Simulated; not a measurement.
## Levels of theory for In2S3 (R-3c)

All numbers come from an electronic-structure code. Calculated for a static, non-magnetic cell.

Structure: In2S3 (R-3c) from a database of computed structures, at its r2SCAN minimum. Space group R-3c (No. 167), trigonal; conventional cell a = 6.603 Å, c = 17.719 Å, 22.30 Å³ an atom. In has 6 S at 2.57–2.71 Å; S has 4 In at 2.57–2.71 Å.

```cif
data_structure
_symmetry_space_group_name_H-M 'R-3c:H'
_symmetry_Int_Tables_number 167
_cell_length_a 6.6031
_cell_length_b 6.6031
_cell_length_c 17.7188
_cell_angle_alpha 90.000
_cell_angle_beta 90.000
_cell_angle_gamma 120.000
_cell_volume 669.05
loop_
_atom_site_label
_atom_site_type_symbol
_atom_site_symmetry_multiplicity
_atom_site_Wyckoff_symbol
_atom_site_fract_x
_atom_site_fract_y
_atom_site_fract_z
_atom_site_occupancy
In1 In 12 c 0.00000 0.00000 0.35442 1
S1 S 18 e 0.29955 0.29955 0.25000 1
```

Relaxed lattice by functional, symmetry kept:

| functional | k mesh | a (Å) | c (Å) | volume (Å³/atom) |
| --- | --- | --- | --- | --- |
| PBE | 4×4×4 | 6.664 | 17.879 | 22.92 |
| r2SCAN | 4×4×4 | 6.603 | 17.719 | 22.30 |
| PBEsol | 4×4×4 | 6.573 | 17.605 | 21.96 |
| LDA | 4×4×4 | 6.519 | 17.447 | 21.41 |

Band edges at fixed r2SCAN geometry:

| level | k mesh | gap (eV) | kind | edges | least direct gap (eV) |
| --- | --- | --- | --- | --- | --- |
| LDA | 6×6×6 | 0.19 | indirect | Γ–S₀ (0.45) → Γ | 0.41 |
| PBE | 6×6×6 | 0.45 | indirect | Γ–S₀ (0.45) → Γ | 0.67 |
| PBE+SOC | 6×6×6 | 0.45 | indirect | Γ–S₀ (0.45) → Γ | 0.66 |
| r2SCAN | 6×6×6 | 1.01 | indirect | Γ–S₀ (0.45) → Γ | 1.24 |
| HSE06 | 4×4×4 | 1.39 | indirect | Γ–S₀ (0.45) → Γ | 1.62 |
| DDH-PBE0 | 4×4×4 | 1.09 | indirect | Γ–S₀ (0.45) → Γ | 1.32 |
| PBE0 | 4×4×4 | 2.02 | indirect | Γ–S₀ (0.45) → Γ | 2.25 |

PBE, PBE+SOC: smearing of 0.02 eV; the others have fixed occupations.
Wave cutoffs: 420 eV, 500 eV (r2SCAN).
Points off the special ones are mesh points or PBE's searched band edges, reused at the other levels. Set aside, since their points miss a band edge that the other levels read or their mesh is too coarse: LC-ωPBE.

HSE06 gives an indirect gap of 1.39 eV, from Γ–S₀ (0.45 of the way from Γ) to Γ; the least direct gap is 1.62 eV at Γ. Spin-orbit coupling changes the PBE gap by 0.00 eV, to 0.45 eV.

r2SCAN covers 59 % of the step from PBE to HSE06. Spin-orbit coupling moves the least or the direct gap by up to 0.01 eV, so it can be left out where a tenth of an eV counts. Among these functionals the gap stays indirect.

r2SCAN (ground state on 4×4×4): The clamped-ion dielectric constant comes out as 7.94 along x and y, 7.82 along z. Born charges, averaged over directions: In +3.87, S -2.58 e. The program notes that the ground state's band table doesn't vouch for all the bands that the response reads. PBE (ground state on 4×4×4): The clamped-ion dielectric constant comes out as 9.31 along x and y, 9.19 along z. Born charges, averaged over directions: In +3.90, S -2.60 e. The program notes that the ground state's band table doesn't vouch for all the bands that the response reads.

Only the levels marked +SOC include spin-orbit coupling.

Time and hardware: 13 timed runs behind this (inputs of 10 atoms) needed 9.8 s to 2.6 min of wall time each (median 21 s), on 2 threads of AMD EPYC 7R13 (Zen 3), plus one NVIDIA H100 GPU for 6 of the runs. Of these: LDA single point, 9.8 s on 2 threads; PBE relaxation, 18 s on 2 threads; r2SCAN single point, 19 s on 2 threads; PBEsol relaxation, 21 s on 2 threads; r2SCAN relaxation, 39 s on 2 threads; HSE06 single point, 2.1 min on one NVIDIA H100 GPU, with 2 threads. The times give a sense of scale, and aren't a controlled comparison. The hosts were shared, and the program was a development build.
